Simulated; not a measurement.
**Zone-centre phonons of YPt₃ at 2 GPa: input and output**

Level of theory: DFT PBEsol, scalar-relativistic, plane waves, PAW.

Launched with:
```bash
dft run input.yaml --threads 1 --pin off --max-ram 3072MiB --backend cpu --events-out ev --progress --plain --runs-dir out
```

Input (bare energies are in eV):
```yaml
crystal:
  lattice:
    - [4.0506807855, 0.0, 0.0]
    - [0.0, 4.0506807855, 0.0]
    - [0.0, 0.0, 4.0506807855]
  atoms:
    - { symbol: "Y", position: [0.0, 0.0, 0.0] }
    - { symbol: Pt, position: [0.0, 0.5, 0.5] }
    - { symbol: Pt, position: [0.5, 0.0, 0.5] }
    - { symbol: Pt, position: [0.5, 0.5, 0.0] }
basis:
  ecutwfc: 420
kpoints:
  mp_grid: { grid: [10, 10, 10] }
hamiltonian:
  xc: pbesol
scf:
  occupations: { method: fermi_dirac, width: 0.15 }
output:
  eigenvalues: true
phonons:
  method: dfpt
  eigenvectors: true
```

Results section of the output:
```
--- Phonons (Γ-DFPT): 3 representative perturbations + reference, on 216 of 1000 k-points (Σ response iterations 9) ---
  k mesh reduced under 8 symmetry operations, with k and −k counted as one. Each operation leaves every solved displacement unchanged or reverses it
  ASR residual: 4.484e-4 → 0.000e0 eV/Å²; symmetrization residual: 3.200e-5 eV/Å²
  ASR residual per site (eV/Å²): 4.23e-5 4.48e-4 4.48e-4 4.48e-4
  Γ frequencies (cm⁻¹): 0.00 0.00 0.00 126.48 126.48 126.48 129.04 129.04 129.04 207.15 207.15 207.15
  non-analytic LO–TO correction: not included (Born effective charges unavailable; polar crystals: no LO–TO splitting at Γ)
```

Time: 3.1 min on 1 thread of Arm Neoverse V2, with other jobs on the host, peak memory 1.7 GiB.

In a metal, frequencies and elastic constants depend on the k mesh and the smearing, soft modes and shear constants most. Spin–orbit coupling is left out, which can shift energies with elements as heavy as these.